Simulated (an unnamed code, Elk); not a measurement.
# Ca: Kohn–Sham core eigenvalues

```
CELL_PARAMETERS angstrom
3.98000 0.00000 0.00000
-1.99000 3.44678 0.00000
0.00000 0.00000 6.52000
ATOMIC_POSITIONS crystal
Ca 0.33333 0.66667 0.25000
Ca 0.66667 0.33333 0.75000
```

Atom numbers follow the list: Ca1, Ca2.

The structure is an experimental refinement, used without relaxation. It was measured hot, at 723 K.

Theory: DFT, PBE, all-electron APW+lo, Dirac cores, scalar-relativistic bands in Elk 11.2.3 with local patches.

Numerical set-up: a Γ-centred 10×10×5 k mesh, Fermi–Dirac smearing of 0.0816 eV, R·Kmax = 8 on the mean sphere radius, lmax = 10, no spin polarisation; local orbitals for empty d or f shells were added to the species files; the unnamed code's LAPW agrees with Elk's plain run of this crystal in finding no gap (where the two part, Elk's levels and gaps are left out).

Levels are Kohn–Sham eigenvalues in eV below the Fermi level. Cores are solved by the Dirac equation on point nuclei, without Breit or QED terms; the bands are scalar-relativistic. These are initial-state values: measured binding energies are usually larger (except deep s levels of the heaviest atoms), while splittings and shifts carry over better.

Ca1 (sphere radius 2.40 bohr, 18.08 e inside): 1s 3944.0, 2s 409.25, 2p1/2 332.09, 2p3/2 328.41

Q: What are the spin–orbit splittings of the core shells of Ca1?

A: 2p 3.7 eV.

Wall-clock with 2 atoms in the input: unnamed code, 10 s on one thread (processor not recorded). Time covers all that its run computed. Some hosts were shared with other jobs. The unnamed code was a development build.
